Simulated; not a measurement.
Ga:

```
Ga
1.0
     2.26150   -3.83050    0.00000
     2.26150    3.83050    0.00000
     0.00000    0.00000    4.52400
Ga
4
Direct
  0.34510 0.65490 0.41900
  0.15490 0.84510 0.91900
  0.65490 0.34510 0.58100
  0.84510 0.15490 0.08100
```

Base run:

```yaml
Program: an electronic-structure code
Functional: PBE
Potentials_or_basis: all-electron LAPW, scalar-relativistic
Cutoff: 287 eV (chosen from the basis error)
Basis_error_allowed: 0.002 eV/atom
k_mesh: 7 × 7 × 6
Occupations: fermi-dirac, width 0.05 eV
Spin: no spin polarisation
```

Its results: pressure 1.9 GPa; largest force 0.104 eV/Å.

Task: The run is repeated on the same cell with these changes: functional from PBE to r2SCAN. What comes out?

Result: Pressure -1.3 GPa; largest force 0.142 eV/Å.

Wall-clock times with 4 atoms in the input: PBE band structure, 39 s; r2SCAN band structure, 46 s. They ran on 2 threads of Arm Neoverse V1. This isn't a like-for-like benchmark. The hosts were shared with other jobs. The program was a development build.
